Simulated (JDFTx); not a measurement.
# TiSi (Amm2) in JDFTx: equation of state

How stiff is TiSi in PBEsol, and what volume does it want? The cell is scaled to several volumes.

Everything below comes from runs of JDFTx 1.7.0 (patched build). Logs are shortened: lines on timing, memory, paths and dates and some standing lists are left out, and cuts for length are marked. The log counts tension as positive stress, the text compression.

**1. Starting point**

It takes space group Amm2 (No. 38, orthorhombic). The conventional cell has a = 3.799 Å, b = 3.613 Å, c = 4.279 Å, α = 90.00°, β = 90.00°, γ = 90.00°. Around Ti (site symmetry mm2) lie 8 Si at 2.62 to 2.90 Å and 4 Ti at 2.80 Å. Si (site symmetry mm2) is surrounded by 8 Ti at 2.62 to 2.90 Å and 4 Si at 2.80 Å.

The cell comes from a database or a generator and needn't be the stable form of this composition.

**2. Equation of state, PBEsol, 13.80 Å³/atom (volume scaled by 0.94)**

TiSi.in

```
lattice \
    7.0324223935     0.0000000000     0.0000000000 \
    0.0000000000     3.3444661777    -3.3444661777 \
    0.0000000000     3.9604991000     3.9604991000
coords-type Lattice
ion Ti     0.0000000000     0.0448360000     0.0448360000 1
ion Si     0.5000000000     0.5566640000     0.5566640000 1

ion-species pseudo/Ti.upf
ion-species pseudo/Si.upf
elec-cutoff 42 336
elec-ex-corr gga-PBEsol
kpoint-folding 7 10 10
elec-smearing Fermi 0.0018374661
elec-n-bands 14
electronic-SCF nIterations 100 energyDiffThreshold 1e-09
electronic-minimize nIterations 30 energyDiffThreshold 1e-7
forces-output-coords Cartesian

dump-name run.$VAR
dump End Ecomponents EigStats BandEigs Kpoints Forces Stress
```

Potentials or basis: PseudoDojo-SR-PBEsol-0.4.1-standard with smoothed tails.

On the command line:

```console
jdftx -c 1 -i TiSi.in -o TiSi.out
```

Output:

```text
*************** JDFTx 1.7.0 (patched build) ***************

Input parsed successfully to the following command list (including defaults):
[... the input with its defaults ...]

---------- Setting up symmetries ----------

Found 8 point-group symmetries of the bravais lattice
Found 4 space-group symmetries with basis
Applied RMS atom displacement 0 bohrs to make symmetries exact.

---------- Initializing the Grid ----------
R =
[      7.03242            0            0  ]
[            0      3.34447     -3.34447  ]
[            0       3.9605       3.9605  ]
unit cell volume = 186.299
G =
[    0.89346          0         -0  ]
[         -0   0.939341   0.793232  ]
[          0  -0.939341   0.793232  ]
Minimum fftbox size, Smin = [  60  44  44  ]
Chosen fftbox size, S = [  60  48  48  ]

---------- Initializing tighter grid for wavefunction operations ----------
R =
[      7.03242            0            0  ]
[            0      3.34447     -3.34447  ]
[            0       3.9605       3.9605  ]
unit cell volume = 186.299
G =
[    0.89346          0         -0  ]
[         -0   0.939341   0.793232  ]
[          0  -0.939341   0.793232  ]
Minimum fftbox size, Smin = [  44  32  32  ]
Chosen fftbox size, S = [  48  32  32  ]

---------- Exchange Correlation functional ----------
Initalized PBEsol GGA exchange.
Initalized PBEsol GGA correlation.

---------- Setting up pseudopotentials ----------
Width of ionic core gaussian charges (only for fluid interactions / plotting) set to 0

Reading pseudopotential file 'pseudo/Ti.upf':
  'Ti' pseudopotential, 'PBESOL' functional
  Generated using ONCVPSP code by D. R. Hamann
  12 valence electrons, 4 orbitals, 6 projectors, 1001 radial grid points, with lMax = 2
    3S    l: 0   occupation:  2.0   eigenvalue: -2.295026
    3P    l: 1   occupation:  6.0   eigenvalue: -1.424955
    3D    l: 2   occupation:  2.0   eigenvalue: -0.157121
    4S    l: 0   occupation:  2.0   eigenvalue: -0.164537
  Core radius for overlap checks: 1.61 bohrs.

Reading pseudopotential file 'pseudo/Si.upf':
  'Si' pseudopotential, 'PBESOL' functional
  Generated using ONCVPSP code by D. R. Hamann
  4 valence electrons, 2 orbitals, 6 projectors, 1001 radial grid points, with lMax = 2
    3S    l: 0   occupation:  2.0   eigenvalue: -0.395742
    3P    l: 1   occupation:  2.0   eigenvalue: -0.149099
  Core radius for overlap checks: 1.86 bohrs.

Initialized 2 species with 2 total atoms.

Folded 1 k-points by 7x10x10 to 700 k-points.

---------- Setting up k-points, bands, fillings ----------
Adding inversion symmetry to k-mesh for non-inversion-symmetric unit cell.
Reduced to 124 k-points under symmetry.
Computing the number of bands and number of electrons
Calculating initial fillings.
nElectrons:  16.000000   nBands: 14   nStates: 124

----- Setting up reduced wavefunction bases (one per k-point) -----
average nbasis = 2422.036 , ideal nbasis = 2422.030

---------- Setting up ewald sum ----------
Optimum gaussian width for ewald sums = 2.029905 bohr.
Real space sum over 1089 unit cells with max indices [  4  5  5  ]
Reciprocal space sum over 1815 terms with max indices [  7  5  5  ]

---------- Allocating electronic variables ----------
Initializing wave functions:  linear combination of atomic orbitals
Ti pseudo-atom occupations:   s ( 2 2 )  p ( 6 )  d ( 2 )
Si pseudo-atom occupations:   s ( 2 )  p ( 2 )
	FillingsUpdate:  mu: +0.588961118  nElectrons: 16.000000
LCAOMinimize: Iter:   0  F: -62.2132699161879543  |grad|_K:  1.421e-03  alpha:  1.000e+00
	FillingsUpdate:  mu: +0.558625396  nElectrons: 16.000000
LCAOMinimize: Iter:   1  F: -62.2198264604682407  |grad|_K:  1.997e-04  alpha:  2.778e-01  linmin:  1.985e-01  cgtest: -7.224e-01
	FillingsUpdate:  mu: +0.558967493  nElectrons: 16.000000
[... 8 lines of inner loops ...]
LCAOMinimize: Iter:   5  F: -62.2200611328596978  |grad|_K:  7.711e-08  alpha:  7.507e-01  linmin: -1.046e-03  cgtest:  9.147e-03
	FillingsUpdate:  mu: +0.562363167  nElectrons: 16.000000
LCAOMinimize: Iter:   6  F: -62.2200611328885387  |grad|_K:  3.187e-08  alpha:  3.324e-01  linmin:  9.132e-03  cgtest: -2.393e-02
LCAOMinimize: Converged (|Delta F|<1.000000e-06 for 2 iters).

-------- Electronic minimization -----------
Will mix electronic density at each iteration.
	FillingsUpdate:  mu: +0.562363167  nElectrons: 16.000000
	FillingsUpdate:  mu: +0.536673397  nElectrons: 16.000000
SCF: Cycle:  0   F: -62.284758125671281   dF: -6.470e-02   |Residual|: 1.145e-01   |deigs|: 3.164e-02
	FillingsUpdate:  mu: +0.518453359  nElectrons: 16.000000
SCF: Cycle:  1   F: -62.295764299000638   dF: -1.101e-02   |Residual|: 3.622e-02   |deigs|: 2.897e-02
	FillingsUpdate:  mu: +0.520800586  nElectrons: 16.000000
SCF: Cycle:  2   F: -62.297754768010059   dF: -1.990e-03   |Residual|: 1.883e-02   |deigs|: 4.119e-03
	FillingsUpdate:  mu: +0.518736160  nElectrons: 16.000000
SCF: Cycle:  3   F: -62.297917236565993   dF: -1.625e-04   |Residual|: 4.643e-03   |deigs|: 3.715e-03
	FillingsUpdate:  mu: +0.519156544  nElectrons: 16.000000
SCF: Cycle:  4   F: -62.297922415321821   dF: -5.179e-06   |Residual|: 1.386e-03   |deigs|: 8.375e-04
	FillingsUpdate:  mu: +0.518918396  nElectrons: 16.000000
SCF: Cycle:  5   F: -62.297926250575443   dF: -3.835e-06   |Residual|: 2.064e-04   |deigs|: 4.080e-04
	FillingsUpdate:  mu: +0.518946696  nElectrons: 16.000000
SCF: Cycle:  6   F: -62.297926417864545   dF: -1.673e-07   |Residual|: 6.201e-05   |deigs|: 7.524e-05
	FillingsUpdate:  mu: +0.518945504  nElectrons: 16.000000
SCF: Cycle:  7   F: -62.297926480794018   dF: -6.293e-08   |Residual|: 1.380e-05   |deigs|: 2.214e-04
	FillingsUpdate:  mu: +0.518946104  nElectrons: 16.000000
SCF: Cycle:  8   F: -62.297926494387909   dF: -1.359e-08   |Residual|: 7.305e-06   |deigs|: 1.098e-04
	FillingsUpdate:  mu: +0.518946936  nElectrons: 16.000000
SCF: Cycle:  9   F: -62.297926499957200   dF: -5.569e-09   |Residual|: 4.421e-06   |deigs|: 8.276e-05
	FillingsUpdate:  mu: +0.518947683  nElectrons: 16.000000
SCF: Cycle: 10   F: -62.297926501302236   dF: -1.345e-09   |Residual|: 5.242e-07   |deigs|: 4.550e-05
	FillingsUpdate:  mu: +0.518947696  nElectrons: 16.000000
SCF: Cycle: 11   F: -62.297926501816576   dF: -5.143e-10   |Residual|: 7.697e-07   |deigs|: 3.432e-05
	FillingsUpdate:  mu: +0.518947826  nElectrons: 16.000000
SCF: Cycle: 12   F: -62.297926501937866   dF: -1.213e-10   |Residual|: 1.853e-07   |deigs|: 3.433e-05
SCF: Converged (|Delta E|<1.000000e-09 for 2 iters).

Setting wave functions to eigenvectors of Hamiltonian

# Stress tensor in Cartesian coordinates [Eh/a0^3]:
[ -0.000221562            0            0  ]
[            0 -0.000176586            0  ]
[            0            0 -6.41659e-05  ]

# Ionic positions in lattice coordinates:
ion Ti   0.000000000000000   0.044836000000000   0.044836000000000 1
ion Si   0.500000000000000   0.556664000000000   0.556664000000000 1

# Forces in Cartesian coordinates:
force Ti   0.000000000000000  -0.000000000000000   0.001180094935742 1
force Si   0.000000000000000  -0.000000000000000  -0.001178247691470 1

# Energy components:
   Eewald =      -45.9319284939327872
       EH =       14.6189663745589957
     Eloc =      -48.2775146716371566
      Enl =        1.0149730455738497
      Exc =      -10.3156511294286624
 Exc_core =        1.2798271310923348
       KE =       25.3137171815747060
-------------------------------------
     Etot =      -62.2976105621987273
       TS =        0.0003159397391400
-------------------------------------
        F =      -62.2979265019378659

IonicMinimize: Iter:   0  F: -62.297926501937866  |grad|_K:  6.808e-04
IonicMinimize: None of the convergence criteria satisfied after 0 iterations.

#--- Lowdin population analysis ---
# oxidation-state Ti +0.343
# oxidation-state Si -0.215

Dumping 'run.eigStats' ...
	eMin: -1.548663 at state 0 ( [ +0.000000 +0.000000 +0.000000 ] spin 0 )
	HOMO: +0.518828 at state 17 ( [ +0.000000 +0.200000 +0.400000 ] spin 0 )
	mu  : +0.518948
	LUMO: +0.519668 at state 81 ( [ +0.285714 +0.200000 -0.400000 ] spin 0 )
	eMax: +0.912044 at state 108 ( [ +0.428571 +0.200000 +0.200000 ] spin 0 )
	HOMO-LUMO gap: +0.000841
	Optical gap  : +0.014781 at state 81 ( [ +0.285714 +0.200000 -0.400000 ] spin 0 )
Done!
```

Run time: 1.9 min. Hardware: 1 thread of Intel Xeon 6975P-C (Granite Rapids), shared host; peak memory 0.28 GiB.

Results:

```
Free energy            : -1695.2129 eV
Pressure               : 4.5 GPa
Largest force          : 0.061 eV/Å
Band gap on the k mesh : none (metal or under the smearing width)
Loewdin charges        : Ti +0.34; Si -0.21 e
```

**3. Equation of state, PBEsol, 14.10 Å³/atom (volume scaled by 0.96)**

Changes to TiSi.in since step 2:

```diff
@@ -1,5 +1,5 @@
 lattice \
-    7.0324223935     0.0000000000     0.0000000000 \
-    0.0000000000     3.3444661777    -3.3444661777 \
-    0.0000000000     3.9604991000     3.9604991000
+    7.0819481266     0.0000000000     0.0000000000 \
+    0.0000000000     3.3680195324    -3.3680195324 \
+    0.0000000000     3.9883908576     3.9883908576
 coords-type Lattice
```

Potentials or basis: PseudoDojo-SR-PBEsol-0.4.1-standard with smoothed tails.

On the command line:

```console
jdftx -c 1 -i TiSi.in -o TiSi.out
```

Wall time 1.7 min (1 thread of Intel Xeon 6975P-C (Granite Rapids), shared host); peak memory 0.28 GiB.

It converged, with:

```
Free energy            : -1695.2234 eV
Pressure               : 1.2 GPa
Largest force          : 0.055 eV/Å
Band gap on the k mesh : none (metal or under the smearing width)
Loewdin charges        : Ti +0.36; Si -0.23 e
```

**4. Equation of state, PBEsol, 14.39 Å³/atom (volume scaled by 0.98)**

Changes to TiSi.in since step 3:

```diff
@@ -1,5 +1,5 @@
 lattice \
-    7.0819481266     0.0000000000     0.0000000000 \
-    0.0000000000     3.3680195324    -3.3680195324 \
-    0.0000000000     3.9883908576     3.9883908576
+    7.1307906916     0.0000000000     0.0000000000 \
+    0.0000000000     3.3912479873    -3.3912479873 \
+    0.0000000000     4.0158978707     4.0158978707
 coords-type Lattice
```

On the command line:

```console
jdftx -c 1 -i TiSi.in -o TiSi.out
```

Wall time 1.8 min (1 thread of Intel Xeon 6975P-C (Granite Rapids), shared host); peak memory 0.29 GiB.

It converged, with:

| Item | Value |
| --- | --- |
| Free energy | -1695.2223 eV |
| Pressure | -1.8 GPa |
| Largest force | 0.048 eV/Å |
| Band gap on the k mesh | none (metal or under the smearing width) |
| Loewdin charges | Ti +0.37; Si -0.25 e |

**5. Equation of state, PBEsol, 14.68 Å³/atom**

Changes to TiSi.in since step 4:

```diff
@@ -1,5 +1,5 @@
 lattice \
-    7.1307906916     0.0000000000     0.0000000000 \
-    0.0000000000     3.3912479873    -3.3912479873 \
-    0.0000000000     4.0158978707     4.0158978707
+    7.1789731714     0.0000000000     0.0000000000 \
+    0.0000000000     3.4141625202    -3.4141625202 \
+    0.0000000000     4.0430331388     4.0430331388
 coords-type Lattice
```

Potentials or basis: PseudoDojo-SR-PBEsol-0.4.1-standard with smoothed tails.

On the command line:

```console
jdftx -c 1 -i TiSi.in -o TiSi.out
```

Output:

```text
*************** JDFTx 1.7.0 (patched build) ***************

Input parsed successfully to the following command list (including defaults):
[... the input with its defaults ...]

---------- Setting up symmetries ----------

Found 8 point-group symmetries of the bravais lattice
Found 4 space-group symmetries with basis
Applied RMS atom displacement 0 bohrs to make symmetries exact.

---------- Initializing the Grid ----------
R =
[      7.17897            0            0  ]
[            0      3.41416     -3.41416  ]
[            0      4.04303      4.04303  ]
unit cell volume = 198.191
G =
[   0.875221          0         -0  ]
[         -0   0.920165   0.777039  ]
[          0  -0.920165   0.777039  ]
Minimum fftbox size, Smin = [  60  44  44  ]
Chosen fftbox size, S = [  60  48  48  ]

---------- Initializing tighter grid for wavefunction operations ----------
R =
[      7.17897            0            0  ]
[            0      3.41416     -3.41416  ]
[            0      4.04303      4.04303  ]
unit cell volume = 198.191
G =
[   0.875221          0         -0  ]
[         -0   0.920165   0.777039  ]
[          0  -0.920165   0.777039  ]
Minimum fftbox size, Smin = [  44  32  32  ]
Chosen fftbox size, S = [  48  32  32  ]

---------- Exchange Correlation functional ----------
Initalized PBEsol GGA exchange.
Initalized PBEsol GGA correlation.

[... 69 lines left out ...]
SCF: Cycle:  5   F: -62.297843621720119   dF: -3.894e-06   |Residual|: 1.841e-04   |deigs|: 4.563e-04
	FillingsUpdate:  mu: +0.483619984  nElectrons: 16.000000
SCF: Cycle:  6   F: -62.297843764992443   dF: -1.433e-07   |Residual|: 7.249e-05   |deigs|: 1.243e-04
	FillingsUpdate:  mu: +0.483619148  nElectrons: 16.000000
SCF: Cycle:  7   F: -62.297843831058664   dF: -6.607e-08   |Residual|: 2.156e-05   |deigs|: 2.631e-04
	FillingsUpdate:  mu: +0.483621288  nElectrons: 16.000000
SCF: Cycle:  8   F: -62.297843843762386   dF: -1.270e-08   |Residual|: 8.549e-06   |deigs|: 1.352e-04
	FillingsUpdate:  mu: +0.483622635  nElectrons: 16.000000
SCF: Cycle:  9   F: -62.297843849045023   dF: -5.283e-09   |Residual|: 2.957e-06   |deigs|: 5.375e-05
	FillingsUpdate:  mu: +0.483622495  nElectrons: 16.000000
SCF: Cycle: 10   F: -62.297843850255575   dF: -1.211e-09   |Residual|: 5.043e-06   |deigs|: 2.242e-05
	FillingsUpdate:  mu: +0.483623107  nElectrons: 16.000000
SCF: Cycle: 11   F: -62.297843850789228   dF: -5.337e-10   |Residual|: 1.795e-06   |deigs|: 2.299e-05
	FillingsUpdate:  mu: +0.483623325  nElectrons: 16.000000
SCF: Cycle: 12   F: -62.297843850898097   dF: -1.089e-10   |Residual|: 3.370e-07   |deigs|: 1.479e-05
SCF: Converged (|Delta E|<1.000000e-09 for 2 iters).

Setting wave functions to eigenvectors of Hamiltonian

# Stress tensor in Cartesian coordinates [Eh/a0^3]:
[  0.000131683            0            0  ]
[            0  0.000144024            0  ]
[            0            0  0.000184613  ]

# Ionic positions in lattice coordinates:
ion Ti   0.000000000000000   0.044836000000000   0.044836000000000 1
ion Si   0.500000000000000   0.556664000000000   0.556664000000000 1

# Forces in Cartesian coordinates:
force Ti   0.000000000000000  -0.000000000000000   0.000820524727158 1
force Si   0.000000000000000  -0.000000000000000  -0.000816978013184 1

# Energy components:
   Eewald =      -44.9942790996318891
       EH =       14.9672860914952661
     Eloc =      -49.4790941547540868
      Enl =        1.0116379172035919
      Exc =      -10.2649070548085515
 Exc_core =        1.2798270066723363
       KE =       25.1820054609844277
-------------------------------------
     Etot =      -62.2975238328389054
       TS =        0.0003200180591951
-------------------------------------
        F =      -62.2978438508980972

IonicMinimize: Iter:   0  F: -62.297843850898097  |grad|_K:  4.727e-04
IonicMinimize: None of the convergence criteria satisfied after 0 iterations.

#--- Lowdin population analysis ---
# oxidation-state Ti +0.388
# oxidation-state Si -0.261

Dumping 'run.eigStats' ...
	eMin: -1.589590 at state 0 ( [ +0.000000 +0.000000 +0.000000 ] spin 0 )
	HOMO: +0.483360 at state 17 ( [ +0.000000 +0.200000 +0.400000 ] spin 0 )
	mu  : +0.483623
	LUMO: +0.483760 at state 81 ( [ +0.285714 +0.200000 -0.400000 ] spin 0 )
	eMax: +0.859383 at state 108 ( [ +0.428571 +0.200000 +0.200000 ] spin 0 )
	HOMO-LUMO gap: +0.000400
	Optical gap  : +0.013739 at state 81 ( [ +0.285714 +0.200000 -0.400000 ] spin 0 )
Done!
```

Wall time 1.8 min (1 thread of Intel Xeon 6975P-C (Granite Rapids), shared host); peak memory 0.3 GiB.

What came out:

- Free energy: -1695.2107 eV
- Pressure: -4.5 GPa
- Largest force: 0.042 eV/Å
- Band gap on the k mesh: none (metal or under the smearing width)
- Loewdin charges: Ti +0.39; Si -0.26 e

**6. Equation of state, PBEsol, 14.98 Å³/atom (volume scaled by 1.02)**

Changes to TiSi.in since step 5:

```diff
@@ -1,5 +1,5 @@
 lattice \
-    7.1789731714     0.0000000000     0.0000000000 \
-    0.0000000000     3.4141625202    -3.4141625202 \
-    0.0000000000     4.0430331388     4.0430331388
+    7.2265174257     0.0000000000     0.0000000000 \
+    0.0000000000     3.4367735270    -3.4367735270 \
+    0.0000000000     4.0698089731     4.0698089731
 coords-type Lattice
```

Potentials or basis: PseudoDojo-SR-PBEsol-0.4.1-standard with smoothed tails.

On the command line:

```console
jdftx -c 1 -i TiSi.in -o TiSi.out
```

Run time: 1.8 min. Hardware: 1 thread of Intel Xeon 6975P-C (Granite Rapids), shared host; peak memory 0.3 GiB.

The run converged. Its results:

| Item | Value |
| --- | --- |
| Free energy | -1695.1896 eV |
| Pressure | -7.0 GPa |
| Largest force | 0.036 eV/Å |
| Band gap on the k mesh | none (metal or under the smearing width) |
| Loewdin charges | Ti +0.40; Si -0.28 e |

**7. Equation of state, PBEsol, 15.27 Å³/atom (volume scaled by 1.04)**

Changes to TiSi.in since step 6:

```diff
@@ -1,5 +1,5 @@
 lattice \
-    7.2265174257     0.0000000000     0.0000000000 \
-    0.0000000000     3.4367735270    -3.4367735270 \
-    0.0000000000     4.0698089731     4.0698089731
+    7.2734441784     0.0000000000     0.0000000000 \
+    0.0000000000     3.4590908635    -3.4590908635 \
+    0.0000000000     4.0962370445     4.0962370445
 coords-type Lattice
```

On the command line:

```console
jdftx -c 1 -i TiSi.in -o TiSi.out
```

It took 1.9 min on 1 thread of Intel Xeon 6975P-C (Granite Rapids), shared host; peak memory 0.3 GiB.

The run converged. Its results:

```yaml
Free_energy: -1695.1600 eV
Pressure: -9.2 GPa
Largest_force: 0.030 eV/Å
Band_gap_on_the_k_mesh: none (metal or under the smearing width)
Loewdin_charges: Ti +0.41; Si -0.29 e
```

**8. Equation of state, PBEsol, 15.57 Å³/atom (volume scaled by 1.06)**

Changes to TiSi.in since step 7:

```diff
@@ -1,5 +1,5 @@
 lattice \
-    7.2734441784     0.0000000000     0.0000000000 \
-    0.0000000000     3.4590908635    -3.4590908635 \
-    0.0000000000     4.0962370445     4.0962370445
+    7.3197730974     0.0000000000     0.0000000000 \
+    0.0000000000     3.4811238834    -3.4811238834 \
+    0.0000000000     4.1223284298     4.1223284298
 coords-type Lattice
```

On the command line:

```console
jdftx -c 1 -i TiSi.in -o TiSi.out
```

It took 1.9 min on 1 thread of Intel Xeon 6975P-C (Granite Rapids), shared host; peak memory 0.32 GiB.

It converged, with:

* Free energy: -1695.1227 eV
* Pressure: -11.1 GPa
* Largest force: 0.024 eV/Å
* Band gap on the k mesh: none (metal or under the smearing width)
* Loewdin charges: Ti +0.43; Si -0.30 e

**9. Equation of state, PBEsol**

Potentials or basis: PseudoDojo-SR-PBEsol-0.4.1-standard with smoothed tails.

No new run: the results of the series are fitted here.

Results:

```yaml
Equilibrium_volume: 14.21 Å³/atom
Bulk_modulus_at_fixed_shape_and_positions: 147 GPa
Pressure_derivative_of_the_bulk_modulus: 4.0
```

Energy against volume, from the lowest point:
```csv
volume (Å³/atom),energy (meV/atom)
13.803,5.24
14.097,0.00
14.391,0.56
14.684,6.36
14.978,16.91
15.272,31.71
15.566,50.35
```

Caveat: the cell was scaled at fixed shape and fractional positions, which overstates the stiffness of a crystal with free parameters, most of all of layers and chains.
